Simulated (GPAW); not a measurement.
# Nb3Au (Pm-3n) in GPAW: convergence with smearing width (eV)

Aim: find how far smearing width (eV) must go before the results for Nb3Au settle, at r2SCAN. This setting moves, with any that are tied to it; all else stays.

All numbers are computed with GPAW 26.7.0; they aren't measurements. Logs are shortened: lines on timing, memory, paths and dates and some standing lists are left out, and cuts for length are marked. The log counts tension as positive stress, the text compression.

## 1. Starting point

It takes space group Pm-3n (No. 223, cubic). Conventional cell: a = 5.215 Å, b = 5.215 Å, c = 5.215 Å, α = 90.00°, β = 90.00°, γ = 90.00°. Au (site symmetry m-3) is surrounded by 12 Nb at 2.92 Å. Nb (site symmetry -4m2) is surrounded by 2 Nb at 2.61 Å and 4 Au at 2.92 Å.

## 2. With smearing width (eV) 0.5

The input, run.py:

```python
from ase import Atoms
from ase.dft.bandgap import bandgap
from ase.io import write
from ase.units import GPa
from gpaw import GPAW, PW

atoms = Atoms(['Au', 'Au', 'Nb', 'Nb', 'Nb', 'Nb', 'Nb', 'Nb'],
              cell=[[5.215, 0.0, 0.0],
                    [0.0, 5.215, 0.0],
                    [0.0, 0.0, 5.215]],
              scaled_positions=[[0.5, 0.5, 0.5],
                                [0.0, 0.0, 0.0],
                                [0.0, 0.5, 0.25],
                                [0.0, 0.5, 0.75],
                                [0.5, 0.25, 0.0],
                                [0.75, 0.0, 0.5],
                                [0.5, 0.75, 0.0],
                                [0.25, 0.0, 0.5]],
              pbc=True)

calc = GPAW(mode=PW(600),
            xc='MGGA_X_R2SCAN+MGGA_C_R2SCAN',
            kpts={'size': (4, 4, 4), 'gamma': True},
            occupations={'name': 'methfessel-paxton', 'width': 0.5, 'order': 1},
            nbands=87,
            convergence={'density': 1e-05, 'energy': 1e-05},
            maxiter=100,
            txt='gpaw.txt')
atoms.calc = calc
energy = atoms.get_potential_energy()
forces = atoms.get_forces()
stress = atoms.get_stress()
calc.write('gs.gpw')
write('result.traj', atoms)
print(f'Energy: {energy:.6f} eV')
print('Forces (eV/A):')
print(forces.round(4))
print('Stress (GPa):', (stress / GPa).round(3))
print('Fermi level:', round(calc.get_fermi_level(), 4), 'eV')
print(f'Gap: {bandgap(calc)[0]:.4f} eV, direct: {bandgap(calc, direct=True)[0]:.4f} eV')
```

Potentials or basis: GPAW PAW data sets (gpaw-data 1.2.1), pw.

Started as:

```
OMP_NUM_THREADS=1 python run.py
```

It took 5.2 min on 1 thread of Arm Neoverse V1, shared host; peak memory 0.5 GiB.

Results:

```
Free energy            : -170.2632 eV
Pressure               : 0.3 GPa
Band gap on the k mesh : none (metal or under the smearing width)
```

## 3. With smearing width (eV) 0.3

Changes to run.py since step 2:

```diff
@@ -23,3 +23,3 @@
             kpts={'size': (4, 4, 4), 'gamma': True},
-            occupations={'name': 'methfessel-paxton', 'width': 0.5, 'order': 1},
+            occupations={'name': 'methfessel-paxton', 'width': 0.3, 'order': 1},
             nbands=87,
```

Potentials or basis: GPAW PAW data sets (gpaw-data 1.2.1), pw.

Started as:

```
OMP_NUM_THREADS=1 python run.py
```

Run time: 5.1 min. Hardware: 1 thread of Arm Neoverse V1, shared host; peak memory 0.5 GiB.

Results:

| Item | Value |
| --- | --- |
| Free energy | -170.2328 eV |
| Pressure | 0.0 GPa |
| Band gap on the k mesh | none (metal or under the smearing width) |

## 4. With smearing width (eV) 0.2

Changes to run.py since step 3:

```diff
@@ -23,3 +23,3 @@
             kpts={'size': (4, 4, 4), 'gamma': True},
-            occupations={'name': 'methfessel-paxton', 'width': 0.3, 'order': 1},
+            occupations={'name': 'methfessel-paxton', 'width': 0.2, 'order': 1},
             nbands=87,
```

Started as:

```
OMP_NUM_THREADS=1 python run.py
```

It took 5 min on 1 thread of Arm Neoverse V1, shared host; peak memory 0.5 GiB.

It converged, with:

- Free energy: -170.2308 eV
- Pressure: -0.1 GPa
- Band gap on the k mesh: none (metal or under the smearing width)

## 5. With smearing width (eV) 0.15

Changes to run.py since step 4:

```diff
@@ -23,3 +23,3 @@
             kpts={'size': (4, 4, 4), 'gamma': True},
-            occupations={'name': 'methfessel-paxton', 'width': 0.2, 'order': 1},
+            occupations={'name': 'methfessel-paxton', 'width': 0.15, 'order': 1},
             nbands=87,
```

Started as:

```
OMP_NUM_THREADS=1 python run.py
```

It took 5 min on 1 thread of Arm Neoverse V1, shared host; peak memory 0.5 GiB.

It converged, with:

| Item | Value |
| --- | --- |
| Free energy | -170.2331 eV |
| Pressure | -0.2 GPa |
| Band gap on the k mesh | none (metal or under the smearing width) |

## 6. With smearing width (eV) 0.1

Changes to run.py since step 5:

```diff
@@ -23,3 +23,3 @@
             kpts={'size': (4, 4, 4), 'gamma': True},
-            occupations={'name': 'methfessel-paxton', 'width': 0.15, 'order': 1},
+            occupations={'name': 'methfessel-paxton', 'width': 0.1, 'order': 1},
             nbands=87,
```

Potentials or basis: GPAW PAW data sets (gpaw-data 1.2.1), pw.

Started as:

```
OMP_NUM_THREADS=1 python run.py
```

Wall time 5 min (1 thread of Arm Neoverse V1, shared host); peak memory 0.5 GiB.

Results (log left out):

```
Free energy            : -170.2353 eV
Pressure               : -0.2 GPa
Band gap on the k mesh : none (metal or under the smearing width)
```

## 7. With smearing width (eV) 0.05

Changes to run.py since step 6:

```diff
@@ -23,3 +23,3 @@
             kpts={'size': (4, 4, 4), 'gamma': True},
-            occupations={'name': 'methfessel-paxton', 'width': 0.1, 'order': 1},
+            occupations={'name': 'methfessel-paxton', 'width': 0.05, 'order': 1},
             nbands=87,
```

Started as:

```
OMP_NUM_THREADS=1 python run.py
```

Run time: 5.2 min. Hardware: 1 thread of Arm Neoverse V1, shared host; peak memory 0.5 GiB.

It converged, with:

```yaml
Free_energy: -170.2350 eV
Pressure: -0.2 GPa
Band_gap_on_the_k_mesh: none (metal or under the smearing width)
```

## 8. With smearing width (eV) 0.025

Changes to run.py since step 7:

```diff
@@ -23,3 +23,3 @@
             kpts={'size': (4, 4, 4), 'gamma': True},
-            occupations={'name': 'methfessel-paxton', 'width': 0.05, 'order': 1},
+            occupations={'name': 'methfessel-paxton', 'width': 0.025, 'order': 1},
             nbands=87,
```

Potentials or basis: GPAW PAW data sets (gpaw-data 1.2.1), pw.

Started as:

```
OMP_NUM_THREADS=1 python run.py
```

gpaw.txt:

```text
__  _  _
 | _ |_)|_||  |
 |__||  | ||/\| - 26.7.0

Input parameters:
  mode=PW(ecut=600.0),
  convergence={'density': 1e-05, 'energy': 1e-05},
  kpts=MonkhorstPack(size=(4, 4, 4), gamma=True),
  maxiter=100,
  nbands=87,
  occupations=Occupations(name='methfessel-paxton', width=0.025, order=1),
  xc=XC(name='MGGA_X_R2SCAN+MGGA_C_R2SCAN')

Diagonalizing LCAO Hamiltonian
Converting LCAO to pw mode
    .------------.
   /|            |
  / |            |
 *Nb|            |
 |  |            |
 |  |    Au      |
 |NbNb-----Nb----.
 | /      Nb    /
 |/     Nb     /
 Au-----------*

Atoms  # Å, Bohr magnetons
|   | symbol |        x |        y |        z |    initial magnetic moments |
|---|--------|----------|----------|----------|-----------------------------|
| 0 |     Au | 2.607500 | 2.607500 | 2.607500 | ( 0.0000,  0.0000,  0.0000) |
| 1 |     Au | 0.000000 | 0.000000 | 0.000000 | ( 0.0000,  0.0000,  0.0000) |
| 2 |     Nb | 0.000000 | 2.607500 | 1.303750 | ( 0.0000,  0.0000,  0.0000) |
| 3 |     Nb | 0.000000 | 2.607500 | 3.911250 | ( 0.0000,  0.0000,  0.0000) |
| 4 |     Nb | 2.607500 | 1.303750 | 0.000000 | ( 0.0000,  0.0000,  0.0000) |
| 5 |     Nb | 3.911250 | 0.000000 | 2.607500 | ( 0.0000,  0.0000,  0.0000) |
| 6 |     Nb | 2.607500 | 3.911250 | 0.000000 | ( 0.0000,  0.0000,  0.0000) |
| 7 |     Nb | 1.303750 | 0.000000 | 2.607500 | ( 0.0000,  0.0000,  0.0000) |

Unit cell  # Å
| periodic |        x |        y |        z |  lengths |    angles |
|----------|----------|----------|----------|----------|-----------|
|      yes | 5.215000 | 0.000000 | 0.000000 | 5.215000 | 90.000000 |
|      yes | 0.000000 | 5.215000 | 0.000000 | 5.215000 | 90.000000 |
|      yes | 0.000000 | 0.000000 | 5.215000 | 5.215000 | 90.000000 |

Number of symmetries: 24
Symmetry operations  # r_c * U_cc + t_c -> r_c
|    | kind |            matrix            |
|----|------|------------------------------|
|  0 |  E   |  1, 0, 0,  0, 1, 0,  0, 0, 1 |
|  1 |  σ   |  1, 0, 0,  0, 1, 0,  0, 0,-1 |
|  2 |  σ   |  1, 0, 0,  0,-1, 0,  0, 0, 1 |
|  3 |  C2  |  1, 0, 0,  0,-1, 0,  0, 0,-1 |
|  4 |  C3  |  0, 1, 0,  0, 0, 1,  1, 0, 0 |
|  5 |  S6  |  0, 1, 0,  0, 0, 1, -1, 0, 0 |
|  6 |  S6  |  0, 1, 0,  0, 0,-1,  1, 0, 0 |
|  7 |  C3  |  0, 1, 0,  0, 0,-1, -1, 0, 0 |
|  8 |  C3  |  0, 0, 1,  1, 0, 0,  0, 1, 0 |
|  9 |  S6  |  0, 0, 1,  1, 0, 0,  0,-1, 0 |
| 10 |  S6  |  0, 0, 1, -1, 0, 0,  0, 1, 0 |
| 11 |  C3  |  0, 0, 1, -1, 0, 0,  0,-1, 0 |
| 12 |  S6  |  0, 0,-1,  1, 0, 0,  0, 1, 0 |
| 13 |  C3  |  0, 0,-1,  1, 0, 0,  0,-1, 0 |
| 14 |  C3  |  0, 0,-1, -1, 0, 0,  0, 1, 0 |
| 15 |  S6  |  0, 0,-1, -1, 0, 0,  0,-1, 0 |
| 16 |  S6  |  0,-1, 0,  0, 0, 1,  1, 0, 0 |
| 17 |  C3  |  0,-1, 0,  0, 0, 1, -1, 0, 0 |
| 18 |  C3  |  0,-1, 0,  0, 0,-1,  1, 0, 0 |
| 19 |  S6  |  0,-1, 0,  0, 0,-1, -1, 0, 0 |
| 20 |  σ   | -1, 0, 0,  0, 1, 0,  0, 0, 1 |
| 21 |  C2  | -1, 0, 0,  0, 1, 0,  0, 0,-1 |
| 22 |  C2  | -1, 0, 0,  0,-1, 0,  0, 0, 1 |
| 23 |  i   | -1, 0, 0,  0,-1, 0,  0, 0,-1 |

BZ-sampling:
  Number of BZ points: 64
  Number of IBZ points: 11

  Monkhorst-Pack size: [4, 4, 4]
  Monkhorst-Pack shift: [0.125, 0.125, 0.125]

K-points  # in reciprocal-cell coordinates
|     |                                coordinates |     weight |
|-----|--------------------------------------------|------------|
|   0 | (  0.00000000,   0.00000000,   0.00000000) | 0.01562500 |
|   1 | (  0.25000000,   0.00000000,   0.00000000) | 0.09375000 |
|   2 | (  0.25000000,   0.25000000,   0.00000000) | 0.18750000 |
|   3 | (  0.25000000,   0.25000000,   0.25000000) | 0.12500000 |
|   4 | (  0.50000000,   0.00000000,   0.00000000) | 0.04687500 |
|   5 | (  0.50000000,   0.00000000,   0.25000000) | 0.09375000 |
|   6 | (  0.50000000,   0.25000000,   0.00000000) | 0.09375000 |
|   7 | (  0.50000000,   0.25000000,   0.25000000) | 0.18750000 |
|   8 | (  0.50000000,   0.50000000,   0.00000000) | 0.04687500 |
|   9 | (  0.50000000,   0.50000000,   0.25000000) | 0.09375000 |
| ... |                                            |            |
|  10 | (  0.50000000,   0.50000000,   0.50000000) | 0.01562500 |

Plane wave coefficients: 4748
Cutoff: 600.0 eV

Spin-components: 1 (collinear spins)
Bands:           87
Projectors:      48
Spin-degeneracy: 2
Datatype:        complex128

Parallelization:
  kpt:    1
  domain: 1
  band:   1

Density:
  Valence electrons: 100.0
  Components: 1
  Grid points: [30 30 30]
  Charge: 0.0  # |e|

Potential:
  Grid points: [30 30 30]

species:
  Au:
    name:    Gold
    Z:       79.0
    valence: 11
    core:    68
    charge:  0.0  # [|e|]
    compensation charges:
      type: gauss
      rc: 0.42  # [Å]
      lmax: 2
    cutoffs:
      filter: 2.33  # [Å]
      core: 2.81  # [Å]
    projectors
    | kind |    occ | energy [eV] | rcut [Å] |
    |------|--------|-------------|----------|
    |   6s |  1.000 |      -5.728 |    1.323 |
    |   6p |  0.000 |      -0.775 |    1.323 |
    |   5d | 10.000 |      -6.891 |    1.323 |
    |    s |        |      21.484 |    1.323 |
    |    p |        |      26.436 |    1.323 |
    |    d |        |      20.321 |    1.323 |

    Using partial waves for Au as LCAO basis

  Nb:
    name:    Niobium
    Z:       41.0
    valence: 13
    core:    28
    charge:  0.0  # [|e|]
    compensation charges:
      type: gauss
      rc: 0.40  # [Å]
      lmax: 2
    cutoffs:
      filter: 2.35  # [Å]
      core: 1.51  # [Å]
    projectors
    | kind |    occ | energy [eV] | rcut [Å] |
    |------|--------|-------------|----------|
    |   4s |  2.000 |     -58.361 |    1.323 |
    |   5s |  1.000 |      -3.980 |    1.323 |
    |   4p |  6.000 |     -34.526 |    1.323 |
    |   5p |  0.000 |      -1.111 |    1.323 |
    |   4d |  4.000 |      -3.041 |    1.244 |
    |    d |        |      24.171 |    1.244 |

    Using partial waves for Nb as LCAO basis

Reference energy: -1656633.428953  # eV

eigensolver:
  PPCG
  Converge bands: occupied
  niter=2

density mixing:
  MSR1-Mixer
  Pratt-step length: 0.05
  Maximum mixing coefficient: 0.75
  Old densities: 10
  SVD Regularization: 0.005
  Good broyden scale: 1.0
  Trust region scale: 1.0
  Backstep threshold: 4.0
  History deletion threshold: 6.0
  Fourier metric: weight=20.0, sigma=0.015

occupation numbers:
  Methfessel-Paxton:
    width: 0.0250  # eV
    order: 1

poisson solver:
  ecut: 4800.0  # eV

xc functional:
  name: MGGA_X_R2SCAN+MGGA_C_R2SCAN with 2 nearest neighbor stencil

convergence criteria:
- Maximum integral of absolute [dens]ity change: 1e-05 electrons / valence electron
- Maximum [total energy] change in last 3 cyles: 1e-05 eV / valence electron
- Maximum integral of absolute [eigenst]ate change: 4e-08 eV^2 / valence electron
maximum number of iterations: 100

SCF iterations
|iter     | |      energy | eigst |  dens |
|---------|-|-------------|-------|-------|
|iter:   1| | -202.009366 | +0.33 |       |
|iter:   2| | -172.883981 | -1.10 | -0.96 |
|iter:   3| | -171.040435 | -1.53 | -1.03 |
|iter:   4| | -170.221229 | -1.51 | -1.26 |
|iter:   5| | -170.212252 | -2.31 | -1.74 |
|iter:   6| | -170.230747 | -2.86 | -2.09 |
|iter:   7| | -170.234007 | -3.86 | -2.68 |
|iter:   8| | -170.233909 | -4.98 | -3.39 |
|iter:   9| | -170.233872c| -5.68 | -3.68 |
|iter:  10| | -170.233871c| -6.66 | -4.24 |
|iter:  11| | -170.233870c| -7.39 | -4.55 |
|iter:  12| | -170.233870c| -7.72c| -5.08c|

Converged in 12 steps
Energy contributions relative to reference atoms: (reference = -1656633.428953)

Energy contributions:
  Kinetic:         -54.745252
  Coulomb:          20.577297
  Zero:             -0.034663
  External:          0.000000
  Xc:             -136.030688
  Entropy:          -0.000845
  Spinorbit:         0.000000
  ----------------------------
  Free energy:    -170.234151
  Extrapolated:   -170.233870

dipole moment: (-56.574322, -56.574322, -56.574322)  # |e|*Ang

Fermi level: 11.576
Eigenvalues  # (at kpt = [0.000, 0.000, 0.000])
| band index |      eig [eV] | occ [0-2] |
|------------|---------------|-----------|
|          0 |       -45.301 |     2.000 |
|        ... |               |           |
|         41 |         9.089 |     2.000 |
|         42 |         9.089 |     2.000 |
|         43 |         9.181 |     2.000 |
|         44 |         9.181 |     2.000 |
|         45 |         9.796 |     2.000 |
|         46 |        10.184 |     2.000 |
[... 8 lines left out ...]
|         55 |        13.989 |     0.000 |
|         56 |        13.989 |     0.000 |
|        ... |               |           |
|         86 |        25.839 |     0.000 |

No gap
No difference between direct/indirect transitions

Forces  # eV/Ang
|        x |        y |        z |
|----------|----------|----------|
|  0.00000 |  0.00000 |  0.00000 |  # Au   0
| -0.00000 | -0.00000 | -0.00000 |  # Au   1
|  0.00000 |  0.00000 |  0.00020 |  # Nb   2
|  0.00000 |  0.00000 | -0.00020 |  # Nb   3
|  0.00000 |  0.00020 |  0.00000 |  # Nb   4
| -0.00020 |  0.00000 |  0.00000 |  # Nb   5
|  0.00000 | -0.00020 |  0.00000 |  # Nb   6
|  0.00020 |  0.00000 |  0.00000 |  # Nb   7

Stress tensor  # eV/Ang^3
|        x |        y |        z |
|----------|----------|----------|
| 0.001132 | 0.000000 | 0.000000 |
| 0.000000 | 0.001132 | 0.000000 |
| 0.000000 | 0.000000 | 0.001132 |

# Writing to gs.gpw (mode='')
```

stdout:

```text
Energy: -170.233870 eV
Forces (eV/A):
[[ 0.      0.      0.    ]
 [-0.     -0.     -0.    ]
 [ 0.      0.      0.0002]
 [ 0.      0.     -0.0002]
 [ 0.      0.0002  0.    ]
 [-0.0002  0.      0.    ]
 [ 0.     -0.0002  0.    ]
 [ 0.0002  0.      0.    ]]
Stress (GPa): [0.181 0.181 0.181 0.    0.    0.   ]
Fermi level: 11.5761 eV
Gap: 0.0000 eV, direct: 0.0000 eV
```

Wall time 5 min (1 thread of Arm Neoverse V1, shared host); peak memory 0.5 GiB.

Results:

```yaml
Free_energy: -170.2342 eV
Pressure: -0.2 GPa
Band_gap_on_the_k_mesh: none (metal or under the smearing width)
```

## 9. With smearing width (eV) 0.01

Changes to run.py since step 8:

```diff
@@ -23,3 +23,3 @@
             kpts={'size': (4, 4, 4), 'gamma': True},
-            occupations={'name': 'methfessel-paxton', 'width': 0.025, 'order': 1},
+            occupations={'name': 'methfessel-paxton', 'width': 0.01, 'order': 1},
             nbands=87,
```

Potentials or basis: GPAW PAW data sets (gpaw-data 1.2.1), pw.

Started as:

```
OMP_NUM_THREADS=1 python run.py
```

It took 61 s on 1 thread of Arm Neoverse V1, shared host.

The run was cut off at its time limit.

## 10. Summary

```tsv
smearing width (eV)	energy less the tightest run, at zero smearing (meV/atom)	pressure (GPa)	SCF cycles	CPU time (s)	peak memory (GiB)
0.5	0.97	0.29	12	310	0.5
0.3	1.04	0.03	12	310	0.5
0.2	0.13	-0.14	12	300	0.5
0.15	-0.26	-0.20	12	300	0.5
0.1	-0.25	-0.20	12	300	0.5
0.05	-0.09	-0.21	13	310	0.5
0.025	0.00	-0.18	12	300	0.5
0.01	timed out after 61 s	-	-	-	-
```

Against the tightest run, the energy stays within 1 meV/atom from 0.2 on; the pressure stays within 0.1 GPa from 0.2 on. Narrower smearing needs a denser k mesh, so at a fixed mesh the narrowest width isn't the most accurate. The tightest run that finished is the yardstick and may itself not be fully converged.

Caveats: with these Cu and Au data sets, volumes or pressures lay over 1.5 % or 2 GPa off other programs in two to four cells of ten; this smearing can pin the Fermi level at a band edge; the PAW data sets were made with another functional, which shifts forces and pressure a little.
